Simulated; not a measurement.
A plane-wave DFT run (scalar-relativistic PAW potentials unless the input names others): input and command.

```yaml
crystal:
  lattice:
    - [3.0881525, 0.0, 0.0]
    - [-1.54407625, 2.67441851, 0.0]
    - [0.0, 0.0, 22.38366488]
  atoms:
    - { symbol: P, position: [0.3333333333, 0.6666666667, 0.3037929684] }
    - { symbol: In, position: [0.6666666667, 0.3333333333, 0.3601167645] }
    - { symbol: P, position: [0.0, 0.0, 0.4164405606] }
    - { symbol: In, position: [0.3333333333, 0.6666666667, 0.4725942001] }
    - { symbol: P, position: [0.6666666667, 0.3333333333, 0.5294097114] }
    - { symbol: In, position: [0.0, 0.0, 0.5814165192] }
    - { symbol: "N", position: [0.0, 0.0, 0.7438081394] }
    - { symbol: "N", position: [0.0, 0.0, 0.7831298516] }
basis:
  ecutwfc: 420
kpoints:
  mp_grid: { grid: [9, 9, 1] }
hamiltonian:
  xc: pbesol
scf:
  occupations: { method: gaussian, width: 0.1 }
  max_iter: 60
output:
  forces: true
  eigenvalues: true
efield:
  axis: 3
  dipole_correction: true
  ramp_width: 0.04
```

```bash
dft run input.yaml --threads 2 --pin off --max-ram 5120MiB --backend cpu --events-out ev --progress --plain --runs-dir out
```

Abridged log:
```
Basis set: ecut = 420 eV, 3615 PW (Γ), exchange–correlation on 48×48×300 points (8 copies of the dense FFT grid, shifted against one another)
Bands: 40, of which v1, the nominal top of the filled ones, is band 32 counted from 1 (31 counted from 0)
Symmetry: 6 space group operations
k-points: 12 of 81 (time reversal used)
SCF iter   1: F=—  HF=-19524.119483 eV  |F-HF|=—  |Δ(HF+E_count)|=         —  Δρ=1.35e-2  dr2=1.48e0  ethr=1.77e-3  p=-0.029 e·Å  D=-2.88e-2 V/Å  ΔV_dip=0.65 eV  dr2_dipole=2.05e-1  V_vac-E_F(+/−)=5.92/5.25 eV  ⟨swp⟩=13.3  Hψ=3704  notcnv=0  defer=7
efield: sawtooth ramp at fractional position 0.0235 (placed from the atoms, in the widest stretch of the axis that holds none; the zero of the levels goes with the place), width 0.0400; the density the first Hamiltonian is built on has a dipole p = -0.029 e·Å; the dipole correction subtracts the counter field D = -2.88e-2 V/Å, which shifts the + side's vacuum level by +0.65 eV against the − side's; the planar-averaged density in the ramp window peaks in size at 4.4e-4 e/Å³
SCF iter   2: F=—  HF=-19524.131570 eV  |F-HF|=—  |Δ(HF+E_count)|=   1.21e-2  Δρ=1.48e-2  dr2=8.40e-1  ethr=1.77e-3  p=0.105 e·Å  D=1.02e-1 V/Å  ΔV_dip=-2.29 eV  dr2_dipole=3.26e-1  V_vac-E_F(+/−)=3.34/5.63 eV  ⟨swp⟩=4.0  Hψ=1081  notcnv=0  defer=30
SCF iter   3: F=—  HF=-19524.031315 eV  |F-HF|=—  |Δ(HF+E_count)|=   1.00e-1  Δρ=8.53e-3  dr2=4.67e-1  ethr=1.31e-3  p=0.023 e·Å  D=2.22e-2 V/Å  ΔV_dip=-0.50 eV  dr2_dipole=6.38e-2  V_vac-E_F(+/−)=5.11/5.61 eV  ⟨swp⟩=3.3  Hψ=1069  notcnv=0  defer=23
SCF iter   4: F=—  HF=-19523.989927 eV  |F-HF|=—  |Δ(HF+E_count)|=   4.14e-2  Δρ=2.60e-3  dr2=9.16e-2  ethr=7.30e-4  p=0.058 e·Å  D=5.72e-2 V/Å  ΔV_dip=-1.28 eV  dr2_dipole=3.69e-2  V_vac-E_F(+/−)=4.33/5.61 eV  ⟨swp⟩=3.0  Hψ=1000  notcnv=0  defer=24
SCF iter   5: F=—  HF=-19523.983122 eV  |F-HF|=—  |Δ(HF+E_count)|=   6.81e-3  Δρ=7.74e-4  dr2=1.80e-2  ethr=1.43e-4  p=0.060 e·Å  D=5.91e-2 V/Å  ΔV_dip=-1.32 eV  dr2_dipole=8.18e-3  V_vac-E_F(+/−)=4.29/5.62 eV  ⟨swp⟩=1.7  Hψ=509  notcnv=0  defer=23
SCF iter   6: F=—  HF=-19523.982959 eV  |F-HF|=—  |Δ(HF+E_count)|=   1.62e-4  Δρ=3.45e-4  dr2=7.40e-4  ethr=2.81e-5  p=0.059 e·Å  D=5.80e-2 V/Å  ΔV_dip=-1.30 eV  dr2_dipole=2.27e-4  V_vac-E_F(+/−)=4.29/5.59 eV  ⟨swp⟩=1.7  Hψ=507  notcnv=0  defer=23
SCF iter   7: F=—  HF=-19523.982941 eV  |F-HF|=—  |Δ(HF+E_count)|=   1.87e-5  Δρ=9.35e-5  dr2=7.00e-5  ethr=1.16e-6  p=0.056 e·Å  D=5.50e-2 V/Å  ΔV_dip=-1.23 eV  dr2_dipole=2.38e-5  V_vac-E_F(+/−)=4.34/5.57 eV  ⟨swp⟩=2.9  Hψ=823  notcnv=0  defer=23
SCF iter   8: F=—  HF=-19523.982889 eV  |F-HF|=—  |Δ(HF+E_count)|=   5.15e-5  Δρ=4.63e-5  dr2=1.46e-5  ethr=1.09e-7  p=0.055 e·Å  D=5.38e-2 V/Å  ΔV_dip=-1.20 eV  dr2_dipole=1.58e-6  V_vac-E_F(+/−)=4.36/5.56 eV  ⟨swp⟩=2.6  Hψ=878  notcnv=0  defer=24
SCF iter   9: F=—  HF=-19523.982888 eV  |F-HF|=—  |Δ(HF+E_count)|=   7.87e-7  Δρ=2.27e-5  dr2=3.15e-6  ethr=2.28e-8  p=0.055 e·Å  D=5.34e-2 V/Å  ΔV_dip=-1.20 eV  dr2_dipole=1.94e-7  V_vac-E_F(+/−)=4.37/5.56 eV  ⟨swp⟩=2.4  Hψ=876  notcnv=0  defer=23
SCF iter  10: F=—  HF=-19523.982888 eV  |F-HF|=—  |Δ(HF+E_count)|=   2.11e-7  Δρ=1.02e-5  dr2=5.81e-7  ethr=4.92e-9  p=0.054 e·Å  D=5.33e-2 V/Å  ΔV_dip=-1.19 eV  dr2_dipole=4.78e-8  V_vac-E_F(+/−)=4.37/5.56 eV  ⟨swp⟩=2.1  Hψ=821  notcnv=0  defer=23
SCF iter  11: F=-19523.982888 eV  HF=-19523.982888 eV  |F-HF|=2.95e-8  |Δ(HF+E_count)|=   3.96e-9  Δρ=5.12e-6  dr2=8.21e-8  ethr=1.56e-10  p=0.054 e·Å  D=5.33e-2 V/Å  ΔV_dip=-1.19 eV  dr2_dipole=5.66e-9  V_vac-E_F(+/−)=4.37/5.56 eV  ⟨swp⟩=16.0  Hψ=3584  notcnv=0
SCF 1 converged in 11 iterations: F = -19523.982888 eV  dr2 = 8.21e-8
SCF converged after 11 iterations
Free energy (F): -19523.982888 eV
Harris-Foulkes:  -19523.982888 eV  (|F-HF|=2.95e-8)
Internal energy: -19523.965456 eV  (E = F + TS)
E sigma→0 (E₀):  -19523.974172 eV
Entropy (-TS):   -0.017433 eV (-2.179 meV/atom)
Fermi energy:    6.055094 eV
Dipole field:    D = 0.053382 V/Å  (p = 0.054538 e·Å, saw-weighted, corrected)
Work function:   Φ+ = 4.3698 eV   Φ− = 5.5646 eV
Levels:          The Fermi level and band energies are counted from a zero that moves with the ramp; work functions are not
--- Forces (eV/Å), atoms counted from 1 ---
  atom   1  P      0.00000000     0.00000000   -10.71288618
  atom   2  In     0.00000000     0.00000000    -2.89768274
  atom   3  P      0.00000000     0.00000000    -0.02842128
  atom   4  In     0.00000000     0.00000000    -0.15540502
  atom   5  P      0.00000000     0.00000000    -0.36548503
  atom   6  In     0.00000000     0.00000000    14.04099739
  atom   7  N      0.00000000     0.00000000   -73.99452553
  atom   8  N      0.00000000     0.00000000    74.11323686
```

Problem. The run was meant for a cell not far from equilibrium. Find the fault.

Solution. The fault is a lattice far too small (lattice vectors times 0.800). Setting it back cures it. The run converged all the same, with an energy at zero smearing 3.4 eV/atom above the reference's, largest force 74.113 eV/Å, no gap on the mesh, so convergence alone doesn't show that an input is right. A reference run of the cell with lattice vectors 3.8602 0.0000 0.0000; -1.9301 3.3430 0.0000; 0.0000 0.0000 27.9796 Å and the atoms in their places converged, and the end of its own relaxation has largest force 0.833 eV/Å (on an atom or along a direction that it held fixed), no gap on the mesh.

Time: 7.3 s on 2 threads of Arm Neoverse V1, with other jobs on the host, peak memory 0.42 GiB.